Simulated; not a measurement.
Crystal: LaP.

```
La P
1.0
     0.00000    3.01250    3.01250
     3.01250    0.00000    3.01250
     3.01250    3.01250    0.00000
La P
1 1
Direct
  0.00000 0.00000 0.00000
  0.50000 0.50000 0.50000
```

| Item | Value |
| --- | --- |
| Program | unnamed code |
| Task | relaxation of cell and atoms |
| Functional | PBEsol |
| Potentials or basis | all-electron LAPW, scalar-relativistic |
| Basis error allowed | 0.001 eV/atom |
| k mesh | 8 × 8 × 8 |
| Occupations | fermi-dirac, width 0.05 eV |
| Spin | no spin polarisation |

At the start: volume 27.34 Å³/atom.

Q: Where does the relaxation end?

A: Over 4 steps the energy falls by 3.3 meV/atom and the volume is 26.72 Å³/atom (-2.3 %); space group Fm-3m (No. 225, to 0.05 Å).

Step by step:
```
step  energy change (eV)  largest force (eV/Å)  volume (Å³)
   1              0.0000                0.0000        54.68
   2             -0.0066                0.0000        53.48
   3             -0.0066                0.0000        53.44
   4             -0.0066                0.0000        53.44
```

Final structure:
```xyz
2
Lattice="0.0000 2.9896 2.9896 2.9896 0.0000 2.9896 2.9896 2.9896 0.0000" Properties=species:S:1:pos:R:3 pbc="T T T"
La    0.0000    0.0000    0.0000
P     2.9896    2.9896    2.9896
```

The PBEsol cell relaxation behind this (2 atoms in its input) took 7.6 s (wall time) on 2 threads of Arm Neoverse V2, with a peak memory of 0.28 GiB. Command: `dft run input.yaml --threads 2 --pin off --max-ram 6144MiB --backend cpu --events-out ev --progress --plain --runs-dir out`. The host was shared, and the program was a development build.
